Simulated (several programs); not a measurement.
What each method gives for HfS3 (P2_1/m)

An 8-atom cell of HfS3 (P2_1/m) from a materials database, relaxed with r2SCAN+rVV10 in the unnamed code, was computed with several methods. It is monoclinic, P2_1/m (No. 11); a = 5.104 Å, b = 3.597 Å, c = 8.985 Å, β = 97.4° in the conventional setting, 20.44 Å³ an atom. Around Hf lie 8 S at 2.58–2.71 Å; around S lie 1 S at 2.08 Å and 2 Hf at 2.60 Å; around S lie 4 Hf at 2.58–2.71 Å; around S lie 1 S at 2.08 Å and 2 Hf at 2.59 Å. No spin polarisation and no zero-point or thermal motion.

```
Hf S
1.0
     5.10359    0.00000    0.01018
     0.00000    3.59721    0.00000
    -1.18038    0.00000    8.90673
Hf S
2 6
Cartesian
  0.6819 2.6979 5.8344
  3.2413 0.8993 3.0825
  4.2740 2.6979 1.5223
  -0.3508 0.8993 7.3946
  0.6858 0.8993 3.9809
  3.2374 2.6979 4.9361
  1.7290 0.8993 7.3770
  2.1942 2.6979 1.5399
```

Gaps and times are for a single point on this cell; volume and bulk modulus come from each method's own relaxation or energy curve at fixed shape, which is too stiff where a cell has free coordinates or axes. Times are rough, from shared hosts (AMD EPYC; Arm Neoverse N1; Arm Neoverse V1). A double dagger marks a value from a curve with shape and coordinates held. PM7 (MOPAC), GFN1-xTB (tblite), GFN2-xTB (tblite) treat a cluster of cells at its zone centre, which samples few k points: where these miss a band edge, the gap comes out too large for that reason alone. Gaps from k meshes are read at a limited set of points (mesh, symmetry points, PBE's band edges), so each method's own least gap may be somewhat smaller. xTB and the PM methods were fitted mostly to molecules, and can miss a solid's gap by electronvolts. Minimal bases can be far off for gaps. Times of the plane-wave ladder aren't listed, since it ran on unlike processors and cards. Curves at held shape can't give the bulk modulus of a layered or molecular crystal, so none is listed. d marks a direct gap, i an indirect one (no mark: not told apart), a dash a value that wasn't computed or didn't pass its checks.

```csv
method,kind,gap (eV),own volume (Å³/atom),bulk modulus (GPa),atoms computed,processor time
PBE-D3(BJ),semilocal,–,20.00,–,8,–
r2SCAN+rVV10,semilocal,–,20.44,–,8,–
PBE-D4,semilocal,–,20.24,–,8,–
GFN1-xTB (tblite),tight binding,1.31,20.36‡,–,cluster,–
GFN2-xTB (tblite),tight binding,0.80,–,–,cluster,–
light PBE (260 eV and a coarse mesh),light plane-wave,1.07 i,–,–,8,9.4 s
PBE/SZV (CP2K),small basis,0.94 d,19.83‡,–,8,–
PM7 (MOPAC),semi-empirical,5.64,–,–,cluster,–
PBE/DZVP (CP2K),small basis,1.26 i,20.59‡,–,8,–
LDA,semilocal,0.91 i,–,–,8,–
PBE,semilocal,1.09 i,–,–,8,–
r2SCAN,semilocal,1.45 i,–,–,8,–
PBE+SOC,semilocal,1.08 i,–,–,8,–
HSE06,hybrid,1.98 i,–,–,8,–
PBE0,hybrid,2.70 i,–,–,8,–
```

Against HSE06 (1.98 eV) and with closed or daggered gaps left aside, the nearest gap at the points sampled is that of r2SCAN (-0.53 eV) and the farthest that of PM7 (MOPAC) (+3.66 eV). HSE06 is only a yardstick of convenience, and nearness to it can be luck.

Runs without a result: GLLB-SC (GPAW) (single point, out of time).

Only the rows marked +SOC include spin-orbit coupling.
